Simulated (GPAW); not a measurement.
Crystal: Sn.

```
CELL_PARAMETERS angstrom
-1.89465 1.89465 1.89465
1.89465 -1.89465 1.89465
1.89465 1.89465 -1.89465
ATOMIC_POSITIONS crystal
Sn 0.00000 0.00000 0.00000
```

This isn't the form of Sn at room conditions, which is tetragonal (white tin).

- Program: GPAW 26.7.0
- Task: relaxation of cell and atoms
- Functional: RPBE
- Potentials or basis: the program's PAW data sets (release 1.2.1) made for this functional
- Cutoff: 600 eV
- Basis: pw
- k mesh: 10 × 10 × 10
- Occupations: fermi-dirac, width 0.05 eV
- Spin: no spin polarisation

At the start: pressure 1.7 GPa; volume 27.20 Å³/atom.

Q: Where does the relaxation end?

A: Over 3 steps the energy falls by 5.7 meV/atom and the volume is 28.27 Å³/atom (+3.9 %); space group Im-3m (No. 229, to 0.05 Å).

Step by step:
| step | energy change (eV) | largest force (eV/Å) | pressure (GPa) | volume (Å³) |
| --- | --- | --- | --- | --- |
| 1 | 0.0000 | 0.0000 | 1.75 | 27.20 |
| 2 | -0.0031 | 0.0000 | 1.15 | 27.55 |
| 3 | -0.0057 | 0.0000 | 0.06 | 28.27 |

Final structure:
```yaml
crystal:
  lattice:
    - [-1.91910, 1.91910, 1.91910]
    - [1.91910, -1.91910, 1.91910]
    - [1.91910, 1.91910, -1.91910]
  atoms:
    - { symbol: Sn, position: [0.00000, 0.00000, 0.00000] }
```

Caveat: the real-space grid changes only in steps as the cell moves.

The RPBE cell relaxation behind this needed 22 s on one thread of Arm Neoverse V2. The host was shared, so the time is rough.
